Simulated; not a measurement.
## Computed properties of ScAg

```
CELL_PARAMETERS angstrom
3.41200 0.00000 0.00000
0.00000 3.41200 0.00000
0.00000 0.00000 3.41200
ATOMIC_POSITIONS crystal
Sc 0.50000 0.50000 0.50000
Ag 0.00000 0.00000 0.00000
```

Atoms are numbered in the order listed.

The conventional cell has a = 3.412 Å, b = 3.412 Å, c = 3.412 Å, α = 90.00°, β = 90.00°, γ = 90.00°. Sc (atom 1) has 8 Ag at 2.95 Å as nearest neighbours. Around Ag (atom 2) lie 8 Sc at 2.95 Å.

The cell is COD entry 1509537, as deposited and not checked against the literature; nothing was relaxed.

Methods: DFT, PBEsol, all-electron LAPW, scalar-relativistic; DFT, PBEsol, PAW with the program's default frozen-core files, scalar-relativistic.

For LAPW: a Γ-centred 10×10×10 k mesh, Fermi–Dirac smearing of 0.05 eV, basis error target 0.5 meV/atom, no spin polarisation. PAW takes a cutoff of 420 eV at this cell (files made with PBE, cores remade for this functional). The runs share mesh, smearing and spin set-up. Values come from LAPW unless marked.

```
Pressure at this cell                                                                                                  : -2.17 GPa
Band gap                                                                                                               : none: bands cross the Fermi level, a metal
Density of states at the Fermi level (0.2 eV bin)                                                                      : 1.60 states/eV per cell
Löwdin charges (with 0.33 e of the cell spilling out of the atomic basis, so their sizes and signs hang on that basis) : Sc1 0.15, Ag2 0.18 e
Bader charges (from the PAW run)                                                                                       : Sc1 +1.43, Ag2 -1.43 e
Volume per atom                                                                                                        : 19.86 Å³
```

Of two timed runs behind this (inputs of 2 atoms), the shorter needed 7.7 s of wall time and the longer 9.9 s, on one thread of Intel Xeon 6975P-C (Granite Rapids). Launch command: `dft run input.yaml --threads 1 --pin off --max-ram 3072MiB --backend cpu --events-out ev --progress --plain --runs-dir out`. The hosts were shared with other jobs. The program was a development build.
